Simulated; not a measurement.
Crystal: I.

```
I
1.0
     0.00000    2.36560    3.90984
     2.19225    0.00000    3.90984
     2.19225    2.36560    0.00000
I
1
Direct
  0.00000 0.00000 0.00000
```

| Property | Result |
| --- | --- |
| Program | unnamed code |
| Task | relaxation of cell and atoms |
| Functional | B3LYP |
| Potentials or basis | built-in PAW |
| Cutoff | 420 eV (not typed: the program's choice for these potentials) |
| k mesh | 5 × 5 × 5 |
| Occupations | fermi-dirac, width 0.05 eV |
| Spin | no spin polarisation |

At the start: volume 40.55 Å³/atom.

Question: Where does the relaxation end?

Answer: It ends after 22 steps and the volume is 62.86 Å³/atom (+55.0 %); space group Fmmm (No. 69, to 0.05 Å).

The path:
```
step  energy change (eV)  largest force (eV/Å)  volume (Å³)
   1              0.0000                0.0000        40.55
   2             -0.0185                0.0000        43.00
   3             -0.0301                0.0000        45.23
   4             -0.0362                0.0000        46.97
   5             -0.0367                0.0000        47.64
   6             -0.0398                0.0000        47.64
   7             -0.0418                0.0000        48.72
   8             -0.0444                0.0000        50.74
   9             -0.0455                0.0000        52.15
  10             -0.0457                0.0000        54.17
  11             -0.0458                0.0000        53.80
  12             -0.0458                0.0000        53.61
  13             -0.0473                0.0000        53.61
  14             -0.0479                0.0000        54.62
  15             -0.0488                0.0000        56.65
  16             -0.0494                0.0000        58.68
  17             -0.0494                0.0000        59.43
  18             -0.0494                0.0000        59.76
  19             -0.0504                0.0000        59.76
  20             -0.0507                0.0000        60.84
  21             -0.0511                0.0000        62.86
  22             -0.0514                0.0000        62.86
```

Final structure:
```cif
data_structure
_symmetry_space_group_name_H-M 'P 1'
_symmetry_Int_Tables_number 1
_cell_length_a 6.4296
_cell_length_b 6.3269
_cell_length_c 3.2639
_cell_angle_alpha 76.926
_cell_angle_beta 73.440
_cell_angle_gamma 29.635
_cell_volume 62.86
loop_
_atom_site_label
_atom_site_type_symbol
_atom_site_fract_x
_atom_site_fract_y
_atom_site_fract_z
_atom_site_occupancy
I1 I 0.00000 0.00000 0.00000 1
```

Caveat: the k mesh is coarse (spacing up to 0.42 Å⁻¹), so the values aren't converged, least of all with exact exchange; the volume moved by over 15 %; the plane-wave basis is chosen anew once the cell has moved, so the energies of steps on either side of that aren't comparable; an odd number of electrons without spin polarisation forces a metal; a magnetic or distorted state may lie lower; the PAW data sets come from PBE, with cores solved anew for the run's functional, which leaves a small shift of forces and pressure.

The B3LYP cell relaxation behind this needed 15 min (wall time) on 2 threads of Intel Xeon at 2.7 GHz, with a peak memory of 1.4 GiB. The command was `dft run input.yaml --threads 2 --pin off --max-ram 5632MiB --backend cpu --events-out ev --progress --plain --runs-dir out`. The host was shared with other jobs. The program was a development build.
